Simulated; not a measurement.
HfB2: the effect of functional

Crystal: HfB2.

```
Hf B
1.0
     3.11893    0.00000    0.00000
    -1.55946    2.70107    0.00000
     0.00000    0.00000    3.45664
Hf B
1 2
Direct
  0.00000 0.00000 0.00000
  0.66667 0.33333 0.50000
  0.33333 0.66667 0.50000
```

The cell isn't the ideal one: volume scaled by 0.98.

Alike in all runs:

* Program: an electronic-structure code
* Task: single point
* Potentials or basis: all-electron LAPW, scalar-relativistic
* Basis error allowed: 0.002 eV/atom
* k mesh: 10 × 10 × 8
* Occupations: fermi-dirac, width 0.05 eV
* Spin: no spin polarisation

| functional | cutoff | pressure (GPa) |
| --- | --- | --- |
| LDA | 267 eV (chosen from the basis error) | -5.1 |
| PBEsol | 264 eV (chosen from the basis error) | 0.9 |
| r2SCAN | 264 eV (chosen from the basis error) | ? |

Question: What does the run with functional r2SCAN give?

Answer: Pressure 4.7 GPa.

Time and hardware: 3 timed runs behind this (inputs of 3 atoms) needed 7.3 to 8.2 s of wall time each, on 2 threads of Arm Neoverse V1 or Arm Neoverse V2. The hosts were shared, and the program was a development build.
